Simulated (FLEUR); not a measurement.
# B2W (P6/mmm) in FLEUR: further runs

One crystal, B2W, is run at these levels: PBE; tasks: equation of state.

All numbers are computed with FLEUR MaX-R8.1 (later development tree); they aren't measurements. Logs are shortened: lines on timing, memory, paths and dates and some standing lists are left out, and cuts for length are marked.

## Step 1: Starting point

The structure is hexagonal, space group P6/mmm (No. 191). Conventional cell: a = 3.020 Å, b = 3.020 Å, c = 3.050 Å, α = 90.00°, β = 90.00°, γ = 120.00°. W (site symmetry 6/mmm) is surrounded by 12 B at 2.32 Å. B (site symmetry -6m2) is surrounded by 3 B at 1.74 Å.

## Step 2: Equation of state, PBE, 7.55 Å³/atom (volume scaled by 0.94)

Contents of inp.xml:

```xml
<?xml version="1.0" encoding="UTF-8" standalone="no"?>
<fleurInput fleurInputVersion="0.39">
   <comment>
      B2W                                                                                                 
   </comment>
   <calculationSetup>
      <cutoffs Kmax="4.86" Gmax="15.1" GmaxXC="15.1" numbands="0"/>
      <scfLoop itmax="60" minDistance="0.00001" maxIterBroyd="15" imix="Anderson" alpha="0.05" precondParam="0.0" spinf="2.0" sdNocoIR="T"/>
      <coreElectrons ctail="T" frcor="F" kcrel="0" coretail_lmax="0"/>
      <xcFunctional name="pbe" relativisticCorrections="F"/>
      <magnetism jspins="1"/>
      <soc l_soc="F" theta="0.0" phi="0.0" spav="F"/>
      <expertModes spex="0" secvar="F"/>
      <geometryOptimization l_f="F" forcealpha="1.0" forcemix="BFGS" epsdisp="0.0005" epsforce="0.0002"/>
      <ldaU l_linMix="F" mixParam="0.05" spinf="1.0"/>
   </calculationSetup>
   <cell>
      <bzIntegration valenceElectrons="34.0" mode="hist" fermiSmearingEnergy="0.00183747">
         <kPointListSelection listName="default-1"/>
         <!-- k-points included here -->
         <xi:include xmlns:xi="http://www.w3.org/2001/XInclude" href="kpts.xml"> </xi:include>
      </bzIntegration>
      <!-- symmetry operations included here -->
      <xi:include xmlns:xi="http://www.w3.org/2001/XInclude" href="sym.xml"> </xi:include>
      <bulkLattice scale="0.9795861087">
         <bravaisMatrix>
            <row-1>    5.7069728962920001     0.0000000000000000     0.0000000000000000</row-1>
            <row-2>   -2.8534864481460001     4.9423835068433153     0.0000000000000000</row-2>
            <row-3>    0.0000000000000000     0.0000000000000000     5.7636646800299998</row-3>
         </bravaisMatrix>
      </bulkLattice>
   </cell>
   <atomSpecies>
      <species name="Tungsten (W)" element="W" atomicNumber="74">
         <mtSphere radius="2.45" gridPoints="837" logIncrement="0.016"/>
         <atomicCutoffs lmax="10" lnonsphr="8"/>
         <electronConfig flipSpins="F">
            <coreConfig>(1s1/2) (2s1/2) (2p1/2) (2p3/2) (3s1/2) (3p1/2) (3p3/2) (4s1/2) (3d3/2) (3d5/2) (4p1/2) (4p3/2) (4d3/2) (4d5/2)</coreConfig>
            <valenceConfig>(5s1/2) (5p1/2) (5p3/2) (6s1/2) (4f5/2) (4f7/2) (5d3/2) (5d5/2)</valenceConfig>
            <stateOccupation state="(5d3/2)" spinUp="0.800000" spinDown="0.800000"/>
            <stateOccupation state="(5d5/2)" spinUp="1.200000" spinDown="1.200000"/>
         </electronConfig>
         <energyParameters s="6" p="6" d="5" f="4"/>
         <lo type="SCLO" l="0" n="5" eDeriv="0"/>
         <lo type="SCLO" l="1" n="5" eDeriv="0"/>
         <lo type="SCLO" l="2" n="5" eDeriv="2"/>
         <lo type="SCLO" l="3" n="4" eDeriv="2"/>
      </species>
      <species name="Boron (B)" element="B" atomicNumber="5">
         <mtSphere radius="1.48" gridPoints="507" logIncrement="0.02"/>
         <atomicCutoffs lmax="8" lnonsphr="6"/>
         <electronConfig flipSpins="F">
            <coreConfig>(1s1/2)</coreConfig>
            <valenceConfig>(2s1/2) (2p1/2) (2p3/2)</valenceConfig>
            <stateOccupation state="(2p1/2)" spinUp="0.166667" spinDown="0.166667"/>
            <stateOccupation state="(2p3/2)" spinUp="0.333333" spinDown="0.333333"/>
         </electronConfig>
         <energyParameters s="2" p="2" d="3" f="4"/>
         <lo type="SCLO" l="0" n="2" eDeriv="2"/>
         <lo type="SCLO" l="1" n="2" eDeriv="2"/>
         <lo type="SCLO" l="2" n="3" eDeriv="2"/>
      </species>
   </atomSpecies>
   <atomGroups>
      <atomGroup species="Tungsten (W)">
         <relPos label="                   1">.0000000000 .0000000000 .0000000000</relPos>
         <force calculate="T" relaxXYZ="TTT"/>
      </atomGroup>
      <atomGroup species="Boron (B)">
         <relPos label="                   2">-1.000/3.000 1.000/3.000 1.000/2.000</relPos>
         <relPos label="                   3">1.000/3.000 -1.000/3.000 1.000/2.000</relPos>
         <force calculate="T" relaxXYZ="TTT"/>
      </atomGroup>
   </atomGroups>
   <output dos="F" band="F" slice="F">
      <checks vchk="F" cdinf="F"/>
      <bandDOS minEnergy="-.5*Htr" maxEnergy="0.5*Htr" sigma="0.015" storeEVData="T"/>
      <vacuumDOS vacdos="F" integ="F" star="F" nstars="0" locx1="0.0" locy1="0.0" locx2="0.0" locy2="0.0" nstm="0" tworkf="0.0"/>
      <unfoldingBand unfoldBand="F" supercellX="1" supercellY="1" supercellZ="1"/>
      <plotting iplot="0" polar="F">
         <plot TwoD="T" vec1="  1.0  0.0  0.0" vec2="  0.0  1.0  0.0" vec3="  0.0  0.0  1.0" zero="  0.0  0.0  0.0" file="plot"/>
      </plotting>
      <chargeDensitySlicing numkpt="0" minEigenval="0.0" maxEigenval="0.0" nnne="0" pallst="F"/>
      <specialOutput eonly="F"/>
      <moessbauerParams electricFieldGradient="T" isomerShift="T" coreHyperfine="T" valenceHyperfine="T"/>
      <magneticCircularDichroism mcd="F" energyLo="-10.0" energyUp="0.0"/>
   </output>
  <!-- We include the file relax.xml here to enable relaxations (see documentation) -->
  <xi:include xmlns:xi="http://www.w3.org/2001/XInclude" href="relax.xml"> <xi:fallback/> </xi:include>
</fleurInput>
```

Potentials or basis: all-electron, FLAPW.

Run with:

```
inpgen -f crystal.txt -profile fastHighL
# inp.xml edited to the form shown
fleur_MPI
```

The program printed:

```text
Welcome to FLEUR        (www.flapw.de)
      MaX-Release 8.1          (www.max-centre.eu)

 ========== k-point set info ==========
 Selected k-point list: default-1
 k-point list type: mesh
 10 x 10 x 9
 Number of k points: 70

 ------------Calculation Setup---------------------------
 Number of MPI-tasks      :            1
 Number of PE/node        :            1
 Number of OMP-threads    :            1
 Most efficient MPI parallelization for:
           1           2           5           7          10          14          35          70
 Additional eigenvalue parallelization possible
 Number of basis functions:          399
 Approximate size of matrices (H+S) per k-point:         0.002 GB
 --------------------------------------------------------
Nuclear radius smaller than smallest radial mesh point for atom type 2 -- skipping its core isomer shift
Nuclear radius smaller than smallest radial mesh point for atom type 2 -- skipping its isomer shift
 Iteration:     1   Distance:      23.67822566 me/bohr^3
Nuclear radius smaller than smallest radial mesh point for atom type 2 -- skipping its core isomer shift
Nuclear radius smaller than smallest radial mesh point for atom type 2 -- skipping its isomer shift
 Iteration:     2   Distance:      20.42948812 me/bohr^3
Nuclear radius smaller than smallest radial mesh point for atom type 2 -- skipping its core isomer shift
Nuclear radius smaller than smallest radial mesh point for atom type 2 -- skipping its isomer shift
 Iteration:     3   Distance:       8.93159420 me/bohr^3
Nuclear radius smaller than smallest radial mesh point for atom type 2 -- skipping its core isomer shift
Nuclear radius smaller than smallest radial mesh point for atom type 2 -- skipping its isomer shift
 Iteration:     4   Distance:       5.64129661 me/bohr^3
Nuclear radius smaller than smallest radial mesh point for atom type 2 -- skipping its core isomer shift
Nuclear radius smaller than smallest radial mesh point for atom type 2 -- skipping its isomer shift
 Iteration:     5   Distance:       3.57581767 me/bohr^3
Nuclear radius smaller than smallest radial mesh point for atom type 2 -- skipping its core isomer shift
Nuclear radius smaller than smallest radial mesh point for atom type 2 -- skipping its isomer shift
 Iteration:     6   Distance:       0.44855965 me/bohr^3
Nuclear radius smaller than smallest radial mesh point for atom type 2 -- skipping its core isomer shift
Nuclear radius smaller than smallest radial mesh point for atom type 2 -- skipping its isomer shift
 Iteration:     7   Distance:       0.34254490 me/bohr^3
Nuclear radius smaller than smallest radial mesh point for atom type 2 -- skipping its core isomer shift
Nuclear radius smaller than smallest radial mesh point for atom type 2 -- skipping its isomer shift
 Iteration:     8   Distance:       0.06991426 me/bohr^3
Nuclear radius smaller than smallest radial mesh point for atom type 2 -- skipping its core isomer shift
Nuclear radius smaller than smallest radial mesh point for atom type 2 -- skipping its isomer shift
 Iteration:     9   Distance:       0.05185264 me/bohr^3
Nuclear radius smaller than smallest radial mesh point for atom type 2 -- skipping its core isomer shift
Nuclear radius smaller than smallest radial mesh point for atom type 2 -- skipping its isomer shift
 Iteration:    10   Distance:       0.00993583 me/bohr^3
Nuclear radius smaller than smallest radial mesh point for atom type 2 -- skipping its core isomer shift
Nuclear radius smaller than smallest radial mesh point for atom type 2 -- skipping its isomer shift
 Iteration:    11   Distance:       0.00176288 me/bohr^3
Nuclear radius smaller than smallest radial mesh point for atom type 2 -- skipping its core isomer shift
Nuclear radius smaller than smallest radial mesh point for atom type 2 -- skipping its isomer shift
 Iteration:    12   Distance:       0.00193205 me/bohr^3
Nuclear radius smaller than smallest radial mesh point for atom type 2 -- skipping its core isomer shift
Nuclear radius smaller than smallest radial mesh point for atom type 2 -- skipping its isomer shift
 Iteration:    13   Distance:       0.00010417 me/bohr^3
Nuclear radius smaller than smallest radial mesh point for atom type 2 -- skipping its core isomer shift
Nuclear radius smaller than smallest radial mesh point for atom type 2 -- skipping its isomer shift
 Iteration:    14   Distance:       0.00013055 me/bohr^3
Nuclear radius smaller than smallest radial mesh point for atom type 2 -- skipping its core isomer shift
Nuclear radius smaller than smallest radial mesh point for atom type 2 -- skipping its isomer shift
 Iteration:    15   Distance:       0.00000892 me/bohr^3

 ********************************************************************
 Run finished successfully
 Stop message:
   all done
 ********************************************************************
```

Run time: 47 s. Hardware: 1 thread of Arm Neoverse V1, shared host; peak memory 0.07 GiB.

Results:

```yaml
Free_energy: -441254.8582 eV
Band_gap_on_the_k_mesh: none (metal or under the smearing width)
Valence_electrons_inside_the_program's_atomic_spheres: W 26.42; B 1.47 (radii W 2.45, B 1.48 bohr)
```

## Step 3: Equation of state, PBE, 7.71 Å³/atom (volume scaled by 0.96)

inp.xml: that of step 2 with these lines changed.

```diff
@@ -24,3 +24,3 @@
       <xi:include xmlns:xi="http://www.w3.org/2001/XInclude" href="sym.xml"> </xi:include>
-      <bulkLattice scale="0.9795861087">
+      <bulkLattice scale="0.9864848297">
          <bravaisMatrix>
```

Potentials or basis: all-electron, FLAPW.

Run with:

```
inpgen -f crystal.txt -profile fastHighL
# inp.xml edited to the form shown
fleur_MPI
```

Wall time 48 s (1 thread of Arm Neoverse V1, shared host); peak memory 0.07 GiB.

The run converged. Its results:

- Free energy: -441255.0524 eV
- Band gap on the k mesh: none (metal or under the smearing width)
- Valence electrons inside the program's atomic spheres: W 26.36; B 1.45 (radii W 2.45, B 1.48 bohr)

## Step 4: Equation of state, PBE, 7.87 Å³/atom (volume scaled by 0.98)

inp.xml: that of step 3 with these lines changed.

```diff
@@ -24,3 +24,3 @@
       <xi:include xmlns:xi="http://www.w3.org/2001/XInclude" href="sym.xml"> </xi:include>
-      <bulkLattice scale="0.9864848297">
+      <bulkLattice scale="0.9932883884">
          <bravaisMatrix>
```

Run with:

```
inpgen -f crystal.txt -profile fastHighL
# inp.xml edited to the form shown
fleur_MPI
```

Wall time 49 s (1 thread of Arm Neoverse V1, shared host); peak memory 0.07 GiB.

The run converged. Its results:

- Free energy: -441255.2121 eV
- Band gap on the k mesh: none (metal or under the smearing width)
- Valence electrons inside the program's atomic spheres: W 26.30; B 1.43 (radii W 2.45, B 1.48 bohr)

## Step 5: Equation of state, PBE, 8.03 Å³/atom

inp.xml: that of step 4 with these lines changed.

```diff
@@ -24,3 +24,3 @@
       <xi:include xmlns:xi="http://www.w3.org/2001/XInclude" href="sym.xml"> </xi:include>
-      <bulkLattice scale="0.9932883884">
+      <bulkLattice scale="1.0000000000">
          <bravaisMatrix>
```

Run with:

```
inpgen -f crystal.txt -profile fastHighL
# inp.xml edited to the form shown
fleur_MPI
```

It took 51 s on 1 thread of Arm Neoverse V1, shared host; peak memory 0.07 GiB.

It converged, with:

* Free energy: -441255.3403 eV
* Band gap on the k mesh: none (metal or under the smearing width)
* Valence electrons inside the program's atomic spheres: W 26.24; B 1.40 (radii W 2.45, B 1.48 bohr)

## Step 6: Equation of state, PBE, 8.19 Å³/atom (volume scaled by 1.02)

inp.xml: that of step 5 with these lines changed.

```diff
@@ -24,3 +24,3 @@
       <xi:include xmlns:xi="http://www.w3.org/2001/XInclude" href="sym.xml"> </xi:include>
-      <bulkLattice scale="1.0000000000">
+      <bulkLattice scale="1.0066227096">
          <bravaisMatrix>
```

Potentials or basis: all-electron, FLAPW.

Run with:

```
inpgen -f crystal.txt -profile fastHighL
# inp.xml edited to the form shown
fleur_MPI
```

It took 52 s on 1 thread of Arm Neoverse V1, shared host; peak memory 0.07 GiB.

It converged, with:

```yaml
Free_energy: -441255.4400 eV
Band_gap_on_the_k_mesh: none (metal or under the smearing width)
Valence_electrons_inside_the_program's_atomic_spheres: W 26.19; B 1.38 (radii W 2.45, B 1.48 bohr)
```

## Step 7: Equation of state, PBE, 8.35 Å³/atom (volume scaled by 1.04)

inp.xml: that of step 6 with these lines changed.

```diff
@@ -24,3 +24,3 @@
       <xi:include xmlns:xi="http://www.w3.org/2001/XInclude" href="sym.xml"> </xi:include>
-      <bulkLattice scale="1.0066227096">
+      <bulkLattice scale="1.0131594038">
          <bravaisMatrix>
```

Run with:

```
inpgen -f crystal.txt -profile fastHighL
# inp.xml edited to the form shown
fleur_MPI
```

Run time: 53 s. Hardware: 1 thread of Arm Neoverse V1, shared host; peak memory 0.07 GiB.

It converged, with:

```yaml
Free_energy: -441255.5136 eV
Band_gap_on_the_k_mesh: none (metal or under the smearing width)
Valence_electrons_inside_the_program's_atomic_spheres: W 26.13; B 1.36 (radii W 2.45, B 1.48 bohr)
```

## Step 8: Equation of state, PBE, 8.51 Å³/atom (volume scaled by 1.06)

inp.xml: that of step 7 with these lines changed.

```diff
@@ -24,3 +24,3 @@
       <xi:include xmlns:xi="http://www.w3.org/2001/XInclude" href="sym.xml"> </xi:include>
-      <bulkLattice scale="1.0131594038">
+      <bulkLattice scale="1.0196128224">
          <bravaisMatrix>
```

Run with:

```
inpgen -f crystal.txt -profile fastHighL
# inp.xml edited to the form shown
fleur_MPI
```

It took 55 s on 1 thread of Arm Neoverse V1, shared host; peak memory 0.07 GiB.

Results (log left out):

| Property | Result |
| --- | --- |
| Free energy | -441255.5634 eV |
| Band gap on the k mesh | none (metal or under the smearing width) |
| Valence electrons inside the program's atomic spheres | W 26.09; B 1.35 (radii W 2.45, B 1.48 bohr) |

## Step 9: Equation of state, PBE

Potentials or basis: all-electron, FLAPW.

No new run: the results of the series are fitted here.

What came out:

| Item | Value |
| --- | --- |
| Equilibrium volume | 8.83 Å³/atom (rough: see the caveat) |
| Bulk modulus at fixed shape and positions | 331 GPa (rough) |

Energy against volume, from the lowest point:
```
volume (Å³/atom)  energy (meV/atom)
           7.548             235.07
           7.709             170.33
           7.870             117.12
           8.030              74.36
           8.191              41.15
           8.351              16.61
           8.512               0.00
```

Caveat: the minimum lies near or beyond the end of the volumes run; the cell was scaled at fixed shape and fractional positions, which overstates the stiffness of a crystal with free parameters, most of all of layers and chains.
